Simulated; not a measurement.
The system is ScB2.

```
Sc B
1.0
     3.15000    0.00000    0.00000
    -1.57500    2.72798    0.00000
     0.00000    0.00000    3.52000
Sc B
1 2
Direct
  0.00000 0.00000 0.00000
  0.66667 0.33333 0.50000
  0.33333 0.66667 0.50000
```

Base run:

* Program: an electronic-structure code
* Functional: PBEsol
* Potentials or basis: built-in PAW
* Cutoff: 420 eV (not typed: the program's choice for these potentials)
* k mesh: 10 × 10 × 8
* Occupations: fermi-dirac, width 0.05 eV
* Spin: no spin polarisation
* Hubbard terms: Sc d U = 5 eV

Its results: band gap on the k mesh none (metal or under the smearing width); pressure 1.9 GPa.

Question: The run is repeated on the same cell with these changes: hubbard terms from Sc d U = 5 eV to Sc d U = 1 eV. What comes out?

Answer: Band gap on the k mesh none (metal or under the smearing width); pressure -3.6 GPa.

Caveats: U without spin polarisation on a metal has little footing; the PAW data sets come from PBE, with cores solved anew for the run's functional, which leaves a small shift of forces and pressure; the U is typed as a test and isn't derived for this compound.

Time and hardware: of two timed runs behind this (PBEsol+U band structure; inputs of 3 atoms), the shorter took 1.2 s of wall time and the longer 1.3 s, on 2 threads of AMD EPYC 9R45 (Zen 5). The hosts were shared, and the program was a development build.
